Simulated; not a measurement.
Structures of Hg2TeSe: which is lowest?

Plane-wave DFT with scalar-relativistic PAW potentials, cutoff 500 eV, Γ-centred meshes chosen by cell and gap, Gaussian smearing with energies taken to zero width. Every cell was relaxed (cell and atoms) in a run of its own, within the symmetry of its start. Functional: r2SCAN.

Relaxed structures (starts from databases or built by putting these elements on another compound's sites):
A. P3m1, 4 atoms in the computed cell, a = 4.509 Å, c = 7.390 Å; sites (symmetry × multiplicity) Hg 3m. × 1 + 3m. × 1, Se 3m. × 1, Te 3m. × 1; start: built
B. R3m, 4 atoms in the computed cell, a = 4.515 Å, c = 22.090 Å; sites (symmetry × multiplicity) Hg 3m × 3 + 3m × 3, Te 3m × 3, Se 3m × 3; start: database

Question: Rank them by energy. Could pressure change the order?

Answer:
| structure | group | E − E(lowest) (meV/atom) | V (Å³/atom) | gap on mesh (eV) |
| --- | --- | --- | --- | --- |
| B | R3m | 0.0 | 32.50 | 0.00 |
| A | P3m1 | 6.1 | 32.54 | 0.00 |

B is lowest, 6 meV/atom under A. The two lowest differ in volume by under 3 %, too little for a first-order estimate of what pressure does to that pair (other pairs aren't weighed here); with rigid cells even 3 % in favour of the higher one would need about 1 GPa. Other structures may lie lower than all of these, and vibrations aren't counted.

Spin-orbit coupling is left out, which matters for the bands of heavy elements.

Of two timed runs behind this (r2SCAN cell relaxation; inputs of 4 atoms), the shorter took 2.9 min of wall time and the longer 7.1 min, on one thread of Intel Xeon 6975P-C (Granite Rapids), where recorded. Some hosts were shared with other jobs. The program was a development build.
